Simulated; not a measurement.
**BN: the effect of functional**

BN:

```
CELL_PARAMETERS angstrom
2.49121 0.00000 0.00000
-1.23834 2.16163 0.00000
-0.62643 -1.08081 3.00225
ATOMIC_POSITIONS crystal
N 0.66851 0.33238 0.98500
B 0.97964 0.98350 0.00181
```

The cell comes from a database or a generator and needn't be the stable form of this composition.

The cell isn't the ideal one: volume scaled by 0.98.

Alike in all runs:

| Item | Value |
| --- | --- |
| Program | unnamed code |
| Task | single point |
| Potentials or basis | all-electron LAPW, scalar-relativistic |
| Basis error allowed | 0.001 eV/atom |
| k mesh | 13 × 13 × 9 |
| Occupations | fermi-dirac, width 0.05 eV |
| Spin | no spin polarisation |

One run gave: gap on the mesh 2.63 eV; pressure 1.7 GPa; largest force 2.84 eV/Å. Which functional did it use?
A. PBEsol
B. r2SCAN
C. LDA

C.

```tsv
functional	cutoff	gap on the mesh (eV)	pressure (GPa)	largest force (eV/Å)
LDA	570 eV (chosen from the basis error)	2.63	1.7	2.84
PBEsol	567 eV (chosen from the basis error)	2.70	7.2	2.87
r2SCAN	567 eV (chosen from the basis error)	3.28	6.5	2.87
```

Caveats: an odd mesh through Γ misses points on the zone boundary, where band edges often lie; forces of over 1 eV/Å show positions far from the minimum, so gaps and moduli don't describe the material at rest.

Wall-clock times with 2 atoms in the input: PBEsol single point, 32 s; r2SCAN single point, 34 s; LDA single point, 39 s. They ran on one thread of AMD EPYC 9R45 (Zen 5). The times give a sense of scale, and aren't a controlled comparison. The hosts were shared, and the program was a development build.
